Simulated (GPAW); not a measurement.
The system is TiNi.

```
Ni Ti
1.0
     2.98807    0.00000    0.00000
     0.00000    2.98807    0.00000
     0.00000    0.00000    2.98807
Ni Ti
1 1
Cartesian
  0.0000 0.0000 0.0000
  1.4940 1.4940 1.4940
```

The cell comes from a database or a generator and needn't be the stable form of this composition.

- Program: GPAW 26.7.0
- Task: relaxation of cell and atoms
- Functional: BLYP
- Dispersion: D3(BJ)
- Potentials or basis: PAW data sets generated in the run's folder for this functional
- Cutoff: 600 eV
- Basis: pw
- k mesh: 9 × 9 × 9
- Occupations: fermi-dirac, width 0.05 eV
- Spin: collinear spin, ferromagnetic start
- Starting moments: [1.0, 1.0] μB

At the start: pressure -6.9 GPa; volume 13.34 Å³/atom.

Problem. Where does the relaxation end?

Solution. Over 4 steps the energy falls by 10.6 meV/atom and the volume is 12.80 Å³/atom (-4.1 %); space group Pm-3m (No. 221, to 0.05 Å); moment 0.00 μB per cell.

The path:
| step | energy change (eV) | largest force (eV/Å) | pressure (GPa) | volume (Å³) |
| --- | --- | --- | --- | --- |
| 1 | 0.0000 | 0.0000 | -6.92 | 26.68 |
| 2 | -0.0113 | 0.0000 | -5.01 | 26.35 |
| 3 | -0.0209 | 0.0000 | 0.32 | 25.55 |
| 4 | -0.0212 | 0.0000 | -0.01 | 25.59 |

Final structure:
```
CELL_PARAMETERS angstrom
2.94695 0.00000 0.00000
0.00000 2.94695 0.00000
0.00000 0.00000 2.94695
ATOMIC_POSITIONS crystal
Ni 0.00000 0.00000 0.00000
Ti 0.50000 0.50000 0.50000
```

Caveat: each step starts from the last one's moments, so a moment once lost doesn't come back; the stock nickel data set gives pressures a few GPa off other programs; the real-space grid changes only in steps as the cell moves; pairwise dispersion overbinds metals, which lowers pressure and volume.

The BLYP+D3(BJ) cell relaxation behind this (2 atoms in its input) took 2.4 min of wall time on one thread of Arm Neoverse V1. The host was shared with other jobs.
